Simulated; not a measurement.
# CoTe (P6_3/mmc): one cell, many starting occupations (series 2), part 2 of 2

How far apart do the states of CoTe (P6_3/mmc) lie when only the starting occupations change? Cell and atoms stay fixed.

DFT LDA without U, plane waves, PAW.

### 4 Random orbitals: single harmonics, first filling

The COD entry's cell or inner coordinates are ideal or old and differ from later refinements, so a difference from it is no clean test against experiment.

The input, input.yaml:

```yaml
crystal:
  lattice:
    - [3.88599829, 0.0, 0.0]
    - [-3.8859983, 6.73074648, 0.0]
    - [0.0, 0.0, 5.36000047]
  atoms:
    - { symbol: Co, position: [0.0, 0.0, 0.0], spin: 3.0 }
    - { symbol: Co, position: [0.0, 0.0, 0.5], spin: 3.0 }
    - { symbol: Te, position: [0.3333333333, 0.3333333334, 0.25] }
    - { symbol: Te, position: [0.6666666667, 0.1666666666, 0.75] }
    - { symbol: Co, position: [0.0, 0.5, 0.0], spin: -3.0 }
    - { symbol: Co, position: [0.0, 0.5, 0.5], spin: -3.0 }
    - { symbol: Te, position: [0.3333333333, 0.8333333333, 0.25] }
    - { symbol: Te, position: [0.6666666667, 0.6666666666, 0.75] }
basis:
  ecutwfc: 420
  ecutrho_ratio: 4
kpoints:
  mp_grid: { grid: [6, 6, 4] }
hamiltonian:
  xc: lda
  hubbard:
    sites:
      - { site: 0, l: d, u_eff: 0.0, starting_ns: [{ spin: up, occupation_matrix: s0up }, { spin: down, occupation_matrix: s0down }] }
      - { site: 1, l: d, u_eff: 0.0, starting_ns: [{ spin: up, occupation_matrix: s1up }, { spin: down, occupation_matrix: s1down }] }
      - { site: 4, l: d, u_eff: 0.0, starting_ns: [{ spin: up, occupation_matrix: s4up }, { spin: down, occupation_matrix: s4down }] }
      - { site: 5, l: d, u_eff: 0.0, starting_ns: [{ spin: up, occupation_matrix: s5up }, { spin: down, occupation_matrix: s5down }] }
    occupation_matrices:
      s0up:
        matrix:
          - [0.97, 0.0, 0.0, 0.0, 0.0]
          - [0.0, 0.97, 0.0, 0.0, 0.0]
          - [0.0, 0.0, 0.97, 0.0, 0.0]
          - [0.0, 0.0, 0.0, 0.97, 0.0]
          - [0.0, 0.0, 0.0, 0.0, 0.97]
      s0down:
        matrix:
          - [0.02, 0.0, 0.0, 0.0, 0.0]
          - [0.0, 0.97, 0.0, 0.0, 0.0]
          - [0.0, 0.0, 0.97, 0.0, 0.0]
          - [0.0, 0.0, 0.0, 0.02, 0.0]
          - [0.0, 0.0, 0.0, 0.0, 0.02]
      s1up:
        matrix:
          - [0.97, 0.0, 0.0, 0.0, 0.0]
          - [0.0, 0.97, 0.0, 0.0, 0.0]
          - [0.0, 0.0, 0.97, 0.0, 0.0]
          - [0.0, 0.0, 0.0, 0.97, 0.0]
          - [0.0, 0.0, 0.0, 0.0, 0.97]
      s1down:
        matrix:
          - [0.97, 0.0, 0.0, 0.0, 0.0]
          - [0.0, 0.02, 0.0, 0.0, 0.0]
          - [0.0, 0.0, 0.02, 0.0, 0.0]
          - [0.0, 0.0, 0.0, 0.02, 0.0]
          - [0.0, 0.0, 0.0, 0.0, 0.97]
      s4up:
        matrix:
          - [0.02, 0.0, 0.0, 0.0, 0.0]
          - [0.0, 0.02, 0.0, 0.0, 0.0]
          - [0.0, 0.0, 0.97, 0.0, 0.0]
          - [0.0, 0.0, 0.0, 0.02, 0.0]
          - [0.0, 0.0, 0.0, 0.0, 0.97]
      s4down:
        matrix:
          - [0.97, 0.0, 0.0, 0.0, 0.0]
          - [0.0, 0.97, 0.0, 0.0, 0.0]
          - [0.0, 0.0, 0.97, 0.0, 0.0]
          - [0.0, 0.0, 0.0, 0.97, 0.0]
          - [0.0, 0.0, 0.0, 0.0, 0.97]
      s5up:
        matrix:
          - [0.97, 0.0, 0.0, 0.0, 0.0]
          - [0.0, 0.97, 0.0, 0.0, 0.0]
          - [0.0, 0.0, 0.02, 0.0, 0.0]
          - [0.0, 0.0, 0.0, 0.02, 0.0]
          - [0.0, 0.0, 0.0, 0.0, 0.02]
      s5down:
        matrix:
          - [0.97, 0.0, 0.0, 0.0, 0.0]
          - [0.0, 0.97, 0.0, 0.0, 0.0]
          - [0.0, 0.0, 0.97, 0.0, 0.0]
          - [0.0, 0.0, 0.0, 0.97, 0.0]
          - [0.0, 0.0, 0.0, 0.0, 0.97]
    ns_hold: { iters: 12 }
scf:
  occupations: { method: gaussian, width: 0.05 }
  lower_state_search: "off"
  max_iter: 150
output:
  forces: true
  stress: true
  eigenvalues: true
  populations: true
  hubbard:
    sites:
      - { site: 0, l: d }
      - { site: 1, l: d }
      - { site: 4, l: d }
      - { site: 5, l: d }
magnetization:
  spin_polarized: true
```

The typed matrices put 0.97 on the chosen orbitals and 0.02 on the others, and are held for 12 cycles.

Launch:

```console
$ dft run input.yaml --threads 4 --pin off --max-ram 6144MiB --backend cpu --events-out ev --progress --plain --runs-dir out
```

Standard output, shortened:

```text
Warning: crystal.symmetry: narrowed to the stabiliser of the occupation matrices — unitary ops 8 → 4, anti-unitary 8 → 0; lowered by the specified shells (site 0, l: d), (site 1, l: d), (site 4, l: d), (site 5, l: d); largest admitted image defect 2.8e-9, smallest excluded 9.5e-1 — at a [...]
Warning: RAYON_NUM_THREADS=4 ignored (pool sized by the plan → 4); use --threads N
Co: projections on atomic orbitals take those of the free atom [Ne] 3s2 3p6 3d7 4s2, of charge +0.00 (hamiltonian.pseudopotentials.projection_atoms); the dataset's partial waves leave at most 1.4e-6 of an orbital's norm unspanned inside its sphere
Te: projections on atomic orbitals take those of the free atom [Kr] 4d10 5s2 5p4, of charge +0.00 (hamiltonian.pseudopotentials.projection_atoms); the dataset's partial waves leave at most 7.8e-6 of an orbital's norm unspanned inside its sphere
[...]
Pseudopotentials: kind: paw
Pseudopotential: Co, paw, valence charge 17, recommended cutoff 420 eV (normal), Co.paw
Pseudopotential: Te, paw, valence charge 16, recommended cutoff 420 eV (normal), Te.paw
Functional definition: SPW92
[...]
Crystal: 8 atoms, lattice volume = 140.194 Å³
[...]
WARN: the starting moments were not kept: the SCF closed with an absolute magnetisation of 4.4e-5 μB, where they sum to 12 μB in size (4 sites). That is at most 0.1 of that sum. Measured as dr2_m measures the in/out step, that magnetisation stands 1.2e-9 eV from none, at or under the [...]
  Co4 d_3D up     Tr n = 4.0568  λ = 0.692 0.693 0.833 0.919 0.919  [2× xz 0.30 Eg(1.00)/Ag(0.50) | z2 1.00 A1g(1.00)/Ag(1.00) | 2× xy 0.30 Eg(1.00)/Ag(0.50)]
  Co4 d_3D dn     Tr n = 4.0568  λ = 0.692 0.693 0.833 0.919 0.919  [2× xz 0.30 Eg(1.00)/Ag(0.50) | z2 1.00 A1g(1.00)/Ag(1.00) | 2× xy 0.30 Eg(1.00)/Ag(0.50)]
  specified occupation → Co4 d_3D up: matrix, ‖Δ‖_F = 1.4126, Tr Δ = -2.0568, displaced = 1.3793, d_λ = 1.2531; orbital distance = 1.4047
  specified occupation → Co4 d_3D dn: matrix, ‖Δ‖_F = 0.4217, Tr Δ = +0.7932, displaced = 0.3966, d_λ = 0.4217; orbital distance = 0.0000
  Co5 d_3D: site group D3d (-3m); on the run's cell C2h (2/m)
  Co5 d_3D up     Tr n = 4.0568  λ = 0.692 0.693 0.833 0.919 0.919  [2× xz 0.30 Eg(1.00)/Ag(0.50) | z2 1.00 A1g(1.00)/Ag(1.00) | 2× xy 0.30 Eg(1.00)/Ag(0.50)]
  Co5 d_3D dn     Tr n = 4.0568  λ = 0.692 0.693 0.833 0.919 0.919  [2× xz 0.30 Eg(1.00)/Ag(0.50) | z2 1.00 A1g(1.00)/Ag(1.00) | 2× xy 0.30 Eg(1.00)/Ag(0.50)]
  specified occupation → Co5 d_3D up: matrix, ‖Δ‖_F = 1.4109, Tr Δ = -2.0568, displaced = 1.3631, d_λ = 1.2531; orbital distance = 1.7841
  specified occupation → Co5 d_3D dn: matrix, ‖Δ‖_F = 0.4217, Tr Δ = +0.7932, displaced = 0.3966, d_λ = 0.4217; orbital distance = 0.0000
  Tr n, λ and their labels are of the run-group-symmetrised matrices; stabiliser: 32 of 32 elements of G0×{1,Θ} (closed), max defect 1.1e-5 at τ = 4.2e-3
```

Wall time 2.7 min (4 threads of AMD EPYC 7B13 (Zen 3), shared host); peak memory 1.5 GiB.

Result: no gap, pressure -9.0 GPa, no moment over 0.05 μB in any sphere, largest force component 0.00 eV/Å, 4 symmetry operations imposed. The program reports that the typed filling wasn't kept.

How the shells are filled (orbitals counted by the eigenvalues of the occupation matrices):

```tsv
shell	channel	electrons	over 0.8	0.2 to 0.8	under 0.2
Co 3d (atom 1)	up	4.06	3	2	0
Co 3d (atom 1)	down	4.06	3	2	0
```

### 5 Random orbitals: fully mixed, one electron more

input.yaml, as its differences from that of step 4:

```diff
@@ -6,8 +6,8 @@
   atoms:
-    - { symbol: Co, position: [0.0, 0.0, 0.0], spin: 3.0 }
-    - { symbol: Co, position: [0.0, 0.0, 0.5], spin: 3.0 }
+    - { symbol: Co, position: [0.0, 0.0, 0.0], spin: 2.0 }
+    - { symbol: Co, position: [0.0, 0.0, 0.5], spin: 2.0 }
     - { symbol: Te, position: [0.3333333333, 0.3333333334, 0.25] }
     - { symbol: Te, position: [0.6666666667, 0.1666666666, 0.75] }
-    - { symbol: Co, position: [0.0, 0.5, 0.0], spin: -3.0 }
-    - { symbol: Co, position: [0.0, 0.5, 0.5], spin: -3.0 }
+    - { symbol: Co, position: [0.0, 0.5, 0.0], spin: -2.0 }
+    - { symbol: Co, position: [0.0, 0.5, 0.5], spin: -2.0 }
     - { symbol: Te, position: [0.3333333333, 0.8333333333, 0.25] }
@@ -37,7 +37,7 @@
         matrix:
-          - [0.02, 0.0, 0.0, 0.0, 0.0]
-          - [0.0, 0.97, 0.0, 0.0, 0.0]
-          - [0.0, 0.0, 0.97, 0.0, 0.0]
-          - [0.0, 0.0, 0.0, 0.02, 0.0]
-          - [0.0, 0.0, 0.0, 0.0, 0.02]
+          - [0.7641, -0.21918, -0.08338, -0.29857, 0.09527]
+          - [-0.21918, 0.72804, -0.06634, -0.29117, 0.18466]
+          - [-0.08338, -0.06634, 0.8781, -0.19, -0.17721]
+          - [-0.29857, -0.29117, -0.19, 0.45495, -0.11833]
+          - [0.09527, 0.18466, -0.17721, -0.11833, 0.1248]
       s1up:
@@ -51,14 +51,14 @@
         matrix:
-          - [0.97, 0.0, 0.0, 0.0, 0.0]
-          - [0.0, 0.02, 0.0, 0.0, 0.0]
-          - [0.0, 0.0, 0.02, 0.0, 0.0]
-          - [0.0, 0.0, 0.0, 0.02, 0.0]
-          - [0.0, 0.0, 0.0, 0.0, 0.97]
+          - [0.7641, -0.21918, -0.08338, -0.29857, 0.09527]
+          - [-0.21918, 0.72804, -0.06634, -0.29117, 0.18466]
+          - [-0.08338, -0.06634, 0.8781, -0.19, -0.17721]
+          - [-0.29857, -0.29117, -0.19, 0.45495, -0.11833]
+          - [0.09527, 0.18466, -0.17721, -0.11833, 0.1248]
       s4up:
         matrix:
-          - [0.02, 0.0, 0.0, 0.0, 0.0]
-          - [0.0, 0.02, 0.0, 0.0, 0.0]
-          - [0.0, 0.0, 0.97, 0.0, 0.0]
-          - [0.0, 0.0, 0.0, 0.02, 0.0]
-          - [0.0, 0.0, 0.0, 0.0, 0.97]
+          - [0.7641, -0.21918, -0.08338, -0.29857, 0.09527]
+          - [-0.21918, 0.72804, -0.06634, -0.29117, 0.18466]
+          - [-0.08338, -0.06634, 0.8781, -0.19, -0.17721]
+          - [-0.29857, -0.29117, -0.19, 0.45495, -0.11833]
+          - [0.09527, 0.18466, -0.17721, -0.11833, 0.1248]
       s4down:
@@ -72,7 +72,7 @@
         matrix:
-          - [0.97, 0.0, 0.0, 0.0, 0.0]
-          - [0.0, 0.97, 0.0, 0.0, 0.0]
-          - [0.0, 0.0, 0.02, 0.0, 0.0]
-          - [0.0, 0.0, 0.0, 0.02, 0.0]
-          - [0.0, 0.0, 0.0, 0.0, 0.02]
+          - [0.7641, -0.21918, -0.08338, -0.29857, 0.09527]
+          - [-0.21918, 0.72804, -0.06634, -0.29117, 0.18466]
+          - [-0.08338, -0.06634, 0.8781, -0.19, -0.17721]
+          - [-0.29857, -0.29117, -0.19, 0.45495, -0.11833]
+          - [0.09527, 0.18466, -0.17721, -0.11833, 0.1248]
       s5down:
@@ -84,3 +84,3 @@
           - [0.0, 0.0, 0.0, 0.0, 0.97]
-    ns_hold: { iters: 12 }
+    ns_hold: { iters: 5 }
 scf:
```

The typed matrices put 0.97 on the chosen orbitals and 0.02 on the others, and are held for 5 cycles.

Launch:

```console
$ dft run input.yaml --threads 4 --pin off --max-ram 6144MiB --backend cpu --events-out ev --progress --plain --runs-dir out
```

Standard output, shortened:

```text
Warning: crystal.symmetry: narrowed to the stabiliser of the occupation matrices — unitary ops 8 → 2, anti-unitary 8 → 2; lowered by the specified shells (site 0, l: d), (site 1, l: d), (site 4, l: d), (site 5, l: d); largest admitted image defect 4.4e-16, smallest excluded 3.8e-1 — at a [...]
Warning: RAYON_NUM_THREADS=4 ignored (pool sized by the plan → 4); use --threads N
Co: projections on atomic orbitals take those of the free atom [Ne] 3s2 3p6 3d7 4s2, of charge +0.00 (hamiltonian.pseudopotentials.projection_atoms); the dataset's partial waves leave at most 1.4e-6 of an orbital's norm unspanned inside its sphere
Te: projections on atomic orbitals take those of the free atom [Kr] 4d10 5s2 5p4, of charge +0.00 (hamiltonian.pseudopotentials.projection_atoms); the dataset's partial waves leave at most 7.8e-6 of an orbital's norm unspanned inside its sphere
[...]
[... 4 set-up lines as earlier in the session ...]
[...]
Crystal: 8 atoms, lattice volume = 140.194 Å³
Basis set: ecut = 420 eV, 2759 PW (Γ)
Bands: 84, of which v1, the nominal top of the filled ones, is band 66 counted from 1 (65 counted from 0)
[...]
WARN: the translation (0, 0.5, 0) carries every atom to within crystal.symmetry.tolerance of an atom of its element with the starting moment reversed, but both spin channels are solved: site 2 translated lies 7.07e-11 (fractional; 3.37e-10 Å) from site 6 (counted from 0 in this solve's [...]
WARN: the starting moments were not kept: the SCF closed with an absolute magnetisation of 2.5e-5 μB, where they sum to 8 μB in size (4 sites). That is at most 0.1 of that sum. Measured as dr2_m measures the in/out step, that magnetisation stands 4.0e-10 eV from none, at or under the [...]
  specified occupation → Co1 d_3D dn: matrix, ‖Δ‖_F = 1.1892, Tr Δ = -1.1068, displaced = 1.0590, d_λ = 0.9638; orbital distance = 1.5550
  Co4 d_3D: site group D3d (-3m); on the run's cell C2h (2/m)
  Co4 d_3D up     Tr n = 4.0568  λ = 0.692 0.693 0.833 0.919 0.919  [2× xz 0.30 Eg(1.00)/Ag(0.50) | z2 1.00 A1g(1.00)/Ag(1.00) | 2× xy 0.30 Eg(1.00)/Ag(0.50)]
  Co4 d_3D dn     Tr n = 4.0568  λ = 0.692 0.693 0.833 0.919 0.919  [2× xz 0.30 Eg(1.00)/Ag(0.50) | z2 1.00 A1g(1.00)/Ag(1.00) | 2× xy 0.30 Eg(1.00)/Ag(0.50)]
  specified occupation → Co4 d_3D up: matrix, ‖Δ‖_F = 1.1870, Tr Δ = -1.1068, displaced = 1.0560, d_λ = 0.9638; orbital distance = 1.5475
  specified occupation → Co4 d_3D dn: matrix, ‖Δ‖_F = 0.4217, Tr Δ = +0.7932, displaced = 0.3966, d_λ = 0.4217; orbital distance = 0.0000
  Co5 d_3D: site group D3d (-3m); on the run's cell C2h (2/m)
  Co5 d_3D up     Tr n = 4.0568  λ = 0.692 0.693 0.833 0.919 0.919  [2× xz 0.30 Eg(1.00)/Ag(0.50) | z2 1.00 A1g(1.00)/Ag(1.00) | 2× xy 0.30 Eg(1.00)/Ag(0.50)]
  Co5 d_3D dn     Tr n = 4.0568  λ = 0.692 0.693 0.833 0.919 0.919  [2× xz 0.30 Eg(1.00)/Ag(0.50) | z2 1.00 A1g(1.00)/Ag(1.00) | 2× xy 0.30 Eg(1.00)/Ag(0.50)]
  specified occupation → Co5 d_3D up: matrix, ‖Δ‖_F = 1.1892, Tr Δ = -1.1068, displaced = 1.0590, d_λ = 0.9638; orbital distance = 1.5550
  specified occupation → Co5 d_3D dn: matrix, ‖Δ‖_F = 0.4217, Tr Δ = +0.7932, displaced = 0.3966, d_λ = 0.4217; orbital distance = 0.0000
  Tr n, λ and their labels are of the run-group-symmetrised matrices; stabiliser: 32 of 32 elements of G0×{1,Θ} (closed), max defect 7.2e-6 at τ = 4.2e-3
```

Run time: 81 s. Hardware: 4 threads of AMD EPYC 7B13 (Zen 3), shared host; peak memory 1.7 GiB.

End state: no gap, pressure -9.0 GPa, no moment over 0.05 μB in any sphere, largest force component 0.00 eV/Å, 2 symmetry operations imposed. The program reports that the typed filling wasn't kept.

The shells' filling, with natural orbitals sorted by occupation:

```tsv
shell	channel	electrons	over 0.8	0.2 to 0.8	under 0.2
Co 3d (atom 1)	up	4.06	3	2	0
Co 3d (atom 1)	down	4.06	3	2	0
```

### 6 Random orbitals: drawn by pairs, second filling

The input, input.yaml:

```yaml
crystal:
  lattice:
    - [3.88599829, 0.0, 0.0]
    - [-3.8859983, 6.73074648, 0.0]
    - [0.0, 0.0, 5.36000047]
  atoms:
    - { symbol: Co, position: [0.0, 0.0, 0.0], spin: 1.0 }
    - { symbol: Co, position: [0.0, 0.0, 0.5], spin: 1.0 }
    - { symbol: Te, position: [0.3333333333, 0.3333333334, 0.25] }
    - { symbol: Te, position: [0.6666666667, 0.1666666666, 0.75] }
    - { symbol: Co, position: [0.0, 0.5, 0.0], spin: -1.0 }
    - { symbol: Co, position: [0.0, 0.5, 0.5], spin: -1.0 }
    - { symbol: Te, position: [0.3333333333, 0.8333333333, 0.25] }
    - { symbol: Te, position: [0.6666666667, 0.6666666666, 0.75] }
basis:
  ecutwfc: 420
  ecutrho_ratio: 4
kpoints:
  mp_grid: { grid: [6, 6, 4] }
hamiltonian:
  xc: lda
  hubbard:
    sites:
      - { site: 0, l: d, u_eff: 0.0, starting_ns: [{ spin: up, occupation_matrix: s0up }, { spin: down, occupation_matrix: s0down }] }
      - { site: 1, l: d, u_eff: 0.0, starting_ns: [{ spin: up, occupation_matrix: s1up }, { spin: down, occupation_matrix: s1down }] }
      - { site: 4, l: d, u_eff: 0.0, starting_ns: [{ spin: up, occupation_matrix: s4up }, { spin: down, occupation_matrix: s4down }] }
      - { site: 5, l: d, u_eff: 0.0, starting_ns: [{ spin: up, occupation_matrix: s5up }, { spin: down, occupation_matrix: s5down }] }
    occupation_matrices:
      s0up:
        matrix:
          - [0.25587, 0.0, 0.0, 0.0, -0.41042]
          - [0.0, 0.97, 0.0, 0.0, 0.0]
          - [0.0, 0.0, 0.97, 0.0, 0.0]
          - [0.0, 0.0, 0.0, 0.97, 0.0]
          - [-0.41042, 0.0, 0.0, 0.0, 0.73413]
      s0down:
        matrix:
          - [0.97, 0.0, 0.0, 0.0, 0.0]
          - [0.0, 0.97, 0.0, 0.0, 0.0]
          - [0.0, 0.0, 0.02, 0.0, 0.0]
          - [0.0, 0.0, 0.0, 0.97, 0.0]
          - [0.0, 0.0, 0.0, 0.0, 0.02]
      s1up:
        matrix:
          - [0.97, 0.0, 0.0, 0.0, 0.0]
          - [0.0, 0.25587, 0.41042, 0.0, 0.0]
          - [0.0, 0.41042, 0.73413, 0.0, 0.0]
          - [0.0, 0.0, 0.0, 0.97, 0.0]
          - [0.0, 0.0, 0.0, 0.0, 0.97]
      s1down:
        matrix:
          - [0.97, 0.0, 0.0, 0.0, 0.0]
          - [0.0, 0.495, 0.0, 0.475, 0.0]
          - [0.0, 0.0, 0.73413, 0.0, -0.41042]
          - [0.0, 0.475, 0.0, 0.495, 0.0]
          - [0.0, 0.0, -0.41042, 0.0, 0.25587]
      s4up:
        matrix:
          - [0.73413, 0.0, 0.0, 0.0, 0.41042]
          - [0.0, 0.495, 0.0, -0.475, 0.0]
          - [0.0, 0.0, 0.97, 0.0, 0.0]
          - [0.0, -0.475, 0.0, 0.495, 0.0]
          - [0.41042, 0.0, 0.0, 0.0, 0.25587]
      s4down:
        matrix:
          - [0.495, 0.0, 0.475, 0.0, 0.0]
          - [0.0, 0.97, 0.0, 0.0, 0.0]
          - [0.475, 0.0, 0.495, 0.0, 0.0]
          - [0.0, 0.0, 0.0, 0.97, 0.0]
          - [0.0, 0.0, 0.0, 0.0, 0.97]
      s5up:
        matrix:
          - [0.495, 0.0, 0.475, 0.0, 0.0]
          - [0.0, 0.495, 0.0, 0.475, 0.0]
          - [0.475, 0.0, 0.495, 0.0, 0.0]
          - [0.0, 0.475, 0.0, 0.495, 0.0]
          - [0.0, 0.0, 0.0, 0.0, 0.97]
      s5down:
        matrix:
          - [0.495, 0.0, 0.475, 0.0, 0.0]
          - [0.0, 0.97, 0.0, 0.0, 0.0]
          - [0.475, 0.0, 0.495, 0.0, 0.0]
          - [0.0, 0.0, 0.0, 0.97, 0.0]
          - [0.0, 0.0, 0.0, 0.0, 0.97]
    ns_hold: { iters: 5 }
scf:
  occupations: { method: gaussian, width: 0.05 }
  lower_state_search: "off"
  max_iter: 150
output:
  forces: true
  stress: true
  eigenvalues: true
  populations: true
  hubbard:
    sites:
      - { site: 0, l: d }
      - { site: 1, l: d }
      - { site: 4, l: d }
      - { site: 5, l: d }
magnetization:
  spin_polarized: true
```

The typed matrices put 0.97 on the chosen orbitals and 0.02 on the others, and are held for 5 cycles.

Launch:

```console
$ dft run input.yaml --threads 4 --pin off --max-ram 6144MiB --backend cpu --events-out ev --progress --plain --runs-dir out
```

Standard output, shortened:

```text
Warning: crystal.symmetry: narrowed to the stabiliser of the occupation matrices — unitary ops 8 → 2, anti-unitary 8 → 0; lowered by the specified shells (site 0, l: d), (site 1, l: d), (site 4, l: d), (site 5, l: d); largest admitted image defect 4.4e-16, smallest excluded 9.5e-1 — at a [...]
Warning: RAYON_NUM_THREADS=4 ignored (pool sized by the plan → 4); use --threads N
Co: projections on atomic orbitals take those of the free atom [Ne] 3s2 3p6 3d7 4s2, of charge +0.00 (hamiltonian.pseudopotentials.projection_atoms); the dataset's partial waves leave at most 1.4e-6 of an orbital's norm unspanned inside its sphere
Te: projections on atomic orbitals take those of the free atom [Kr] 4d10 5s2 5p4, of charge +0.00 (hamiltonian.pseudopotentials.projection_atoms); the dataset's partial waves leave at most 7.8e-6 of an orbital's norm unspanned inside its sphere
[...]
[... 4 set-up lines as earlier in the session ...]
[...]
Crystal: 8 atoms, lattice volume = 140.194 Å³
Basis set: ecut = 420 eV, 2759 PW (Γ)
Bands: 82, of which v1, the nominal top of the filled ones, is band 66 counted from 1 (65 counted from 0)
[...]
WARN: the starting moments were not kept: the SCF closed with an absolute magnetisation of 5.5e-5 μB, where they sum to 4 μB in size (4 sites). That is at most 0.1 of that sum. Measured as dr2_m measures the in/out step, that magnetisation stands 1.8e-9 eV from none, at or under the [...]
WARN: hamiltonian.hubbard: on 8 of 8 specified blocks the occupation matrix of this SCF's result fails the test of the specified filling. At site 0 ↑ (sites count from 0 in the list of atoms of the cell that this SCF solves) the least filled combination of the orbitals specified full has [...]
  specified occupation → Co1 d_3D dn: matrix, ‖Δ‖_F = 1.1739, Tr Δ = -1.1068, displaced = 1.0531, d_λ = 0.9638; orbital distance = 1.4441
  Co4 d_3D: site group D3d (-3m); on the run's cell C2h (2/m)
  Co4 d_3D up     Tr n = 4.0568  λ = 0.692 0.693 0.833 0.919 0.919  [2× xz 0.30 Eg(1.00)/Ag(0.50) | z2 1.00 A1g(1.00)/Ag(1.00) | 2× xy 0.30 Eg(1.00)/Ag(0.50)]
  Co4 d_3D dn     Tr n = 4.0568  λ = 0.692 0.693 0.833 0.919 0.919  [2× xz 0.30 Eg(1.00)/Ag(0.50) | z2 1.00 A1g(1.00)/Ag(1.00) | 2× xy 0.30 Eg(1.00)/Ag(0.50)]
  specified occupation → Co4 d_3D up: matrix, ‖Δ‖_F = 1.1827, Tr Δ = -1.1068, displaced = 1.0530, d_λ = 0.9638; orbital distance = 1.5403
  specified occupation → Co4 d_3D dn: matrix, ‖Δ‖_F = 0.8815, Tr Δ = -0.1568, displaced = 0.7189, d_λ = 0.7435; orbital distance = 1.0987
  Co5 d_3D: site group D3d (-3m); on the run's cell C2h (2/m)
  Co5 d_3D up     Tr n = 4.0568  λ = 0.692 0.693 0.833 0.919 0.919  [2× xz 0.30 Eg(1.00)/Ag(0.50) | z2 1.00 A1g(1.00)/Ag(1.00) | 2× xy 0.30 Eg(1.00)/Ag(0.50)]
  Co5 d_3D dn     Tr n = 4.0568  λ = 0.692 0.693 0.833 0.919 0.919  [2× xz 0.30 Eg(1.00)/Ag(0.50) | z2 1.00 A1g(1.00)/Ag(1.00) | 2× xy 0.30 Eg(1.00)/Ag(0.50)]
  specified occupation → Co5 d_3D up: matrix, ‖Δ‖_F = 1.1687, Tr Δ = -1.1068, displaced = 1.0359, d_λ = 0.9638; orbital distance = 1.5543
  specified occupation → Co5 d_3D dn: matrix, ‖Δ‖_F = 0.8819, Tr Δ = -0.1568, displaced = 0.7192, d_λ = 0.7435; orbital distance = 1.1021
  Tr n, λ and their labels are of the run-group-symmetrised matrices; stabiliser: 32 of 32 elements of G0×{1,Θ} (closed), max defect 1.2e-5 at τ = 4.2e-3
```

It took 1.7 min on 4 threads of AMD EPYC 7B13 (Zen 3), shared host; peak memory 1.7 GiB.

It ends with no gap, pressure -9.0 GPa, no moment over 0.05 μB in any sphere, largest force component 0.00 eV/Å, 2 symmetry operations imposed. The program reports that the typed filling wasn't kept.

The shells' filling, with natural orbitals sorted by occupation:

```tsv
shell	channel	electrons	over 0.8	0.2 to 0.8	under 0.2
Co 3d (atom 1)	up	4.06	3	2	0
Co 3d (atom 1)	down	4.06	3	2	0
```

### 7 The states in order of energy

The summary covers parts 1 to 2.

Energies count from the lowest free state and have the smearing extrapolated to zero.

| start | energy (meV/atom) | gap (eV) | pressure (GPa) | largest moment (μB) | SCF cycles | time |
| --- | --- | --- | --- | --- | --- | --- |
| natural orbitals of the symmetric run, filled by rank (earlier series) | 0.0 | metal | -9.0 | 0.00 | 38 | 98 s |
| random orbitals: single harmonics, first filling | 0.0 | metal | -9.0 | 0.00 | 60 | 2.7 min |
| random orbitals: fully mixed, first filling | 0.0 | metal | -9.0 | 0.00 | 57 | 3.3 min |
| random orbitals: fully mixed, one electron more | 0.0 | metal | -9.0 | 0.00 | 35 | 81 s |
| random orbitals: single harmonics, second filling | 0.0 | metal | -9.0 | 0.00 | 54 | 1.9 min |
| random orbitals: drawn by pairs, second filling | 0.0 | metal | -9.0 | 0.00 | 41 | 1.7 min |

The 6 free runs end within about 1 meV/atom of each other. The lowest state found need not be the ground state, and the geometry wasn't relaxed for any of them.
